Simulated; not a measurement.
A run of the program is set up as follows.

Contents of input.yaml:

```yaml
crystal:
  lattice:
    - [-1.9907572976, 1.9907572976, 5.7243631815]
    - [1.9907572976, -1.9907572976, 5.7243631815]
    - [1.9907572976, 1.9907572976, -5.7243631815]
  atoms:
    - { symbol: Sr, position: [0.0, 0.0, 0.0] }
    - { symbol: As, position: [0.64864529, 0.64864529, 0.0] }
    - { symbol: As, position: [0.35135471, 0.35135471, 0.0] }
    - { symbol: Co, position: [0.25, 0.75, 0.5], spin: 2.0 }
    - { symbol: Co, position: [0.75, 0.25, 0.5], spin: 2.0 }
hamiltonian:
  xc: rpbe
  pseudopotentials: { kind: paw }
  dispersion: d4
magnetization:
  spin_polarized: true
kpoints:
  mp_grid: { grid: [9, 9, 9] }
scf:
  occupations: { method: fermi_dirac, width: 0.05 }
output:
  forces: true
  stress: true
  write_density: true
  write_potential: true
  elf: true
  volumetric_format: npy
relax:
  f_tol: 0.01
  max_steps: 40
  cell: { stress_tol: 0.05 }
```

Potentials or basis: built-in PAW.

Run with:

```bash
$ dft run input.yaml --threads 2 --pin off --max-ram 5632MiB --backend cpu --events-out ev --progress --plain --runs-dir out
```

**Question.** What does it give for the space group after relaxing (to 0.05 Å)?

**Answer.** I4/mmm (No. 139).

**Question.** What does it give for the relaxed volume?

**Answer.** 17.64 Å³/atom.

**Question.** Predict the relaxed cell.

**Answer.** a = 6.385 Å, b = 6.385 Å, c = 6.385 Å, α = 144.30°, β = 144.30°, γ = 51.38°.

**Question.** What does it give for the site moments?

**Answer.** Sr +0.01; As -0.00; Co +0.45 μB.

Step by step:
| step | energy change (eV) | largest force (eV/Å) | volume (Å³) |
| --- | --- | --- | --- |
| 1 | 0.0000 | 0.5979 | 90.75 |
| 2 | -0.0440 | 0.0412 | 86.66 |
| 3 | -0.0492 | 0.0494 | 87.87 |
| 4 | -0.0503 | 0.0213 | 88.12 |
| 5 | -0.0514 | 0.0168 | 88.29 |
| 6 | -0.0515 | 0.0358 | 88.13 |
| 7 | -0.0516 | 0.0004 | 88.19 |
| 8 | -0.0509 | 0.0004 | 88.19 |

Caveat: the plane-wave basis is chosen anew once the cell has moved, so the energies of steps on either side of that aren't comparable; pairwise dispersion overbinds metals, which lowers pressure and volume; the PAW data sets come from PBE, with cores solved anew for the run's functional, which leaves a small shift of forces and pressure.

Cost: the RPBE+D4 cell relaxation behind this (5 atoms in its input) needed 2.7 min on 2 threads of Intel Xeon Platinum 8175M (Skylake/Cascade Lake), with a peak memory of 0.83 GiB. The host was shared, so the time is rough. The program was a development build.
